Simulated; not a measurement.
# How the vibrations of ZrH change with volume

Method: DFT PBEsol, scalar-relativistic, plane waves, PAW. Plane waves to 420 eV; Γ-centred k mesh 14×14×8; Fermi-Dirac smearing of 0.15 eV. No spin polarisation. Phonons by linear response, acoustic sum rule imposed.

Equilibrium structure at this level:
```cif
data_structure
_symmetry_space_group_name_H-M 'P4_2/mmc'
_symmetry_Int_Tables_number 131
_cell_length_a 3.1914
_cell_length_b 3.1914
_cell_length_c 4.9959
_cell_angle_alpha 90.000
_cell_angle_beta 90.000
_cell_angle_gamma 90.000
_cell_volume 50.88
loop_
_atom_site_label
_atom_site_type_symbol
_atom_site_symmetry_multiplicity
_atom_site_Wyckoff_symbol
_atom_site_fract_x
_atom_site_fract_y
_atom_site_fract_z
_atom_site_occupancy
Zr1 Zr 2 c 0.00000 0.50000 0.00000 1
H1 H 2 e 0.00000 0.00000 0.75000 1
```

In a metal, frequencies depend on the k mesh and the smearing, soft modes most.

Cells at 0.98 and 1.02 times the equilibrium volume were relaxed in shape and atoms as far as symmetry leaves them free; γ = −d ln ν / d ln V, modes matched by rank.

(1) Give the optical frequencies at Γ (cm⁻¹) at the three volumes and the mode Grüneisen parameters.

(2) What pressures hold the two strained cells, and what bulk modulus follows?

## Answers

(1)
```csv
0.98 V,V,1.02 V,γ,degeneracy
145,143,140,0.84,2
199,191,184,1.97,1
1227,1201,1175,1.07,2
1287,1252,1218,1.37,1
1295,1268,1242,1.03,2
1381,1347,1314,1.24,1
```

(2) 2.52 GPa at 0.98 V and -2.29 GPa at 1.02 V, so B = −dP/d ln V ≈ 120 GPa.

Wall time of the runs, where recorded: PBEsol cell relaxation (4 atoms), 31 s; PBEsol fixed-volume relaxation (2 runs, 4 atoms), 31 s each; PBEsol phonon run (3 runs), 2.1 min each. They ran on one thread of Arm Neoverse V2. The times give a sense of scale, and aren't a controlled comparison. The hosts were shared with other jobs. The program was a development build.
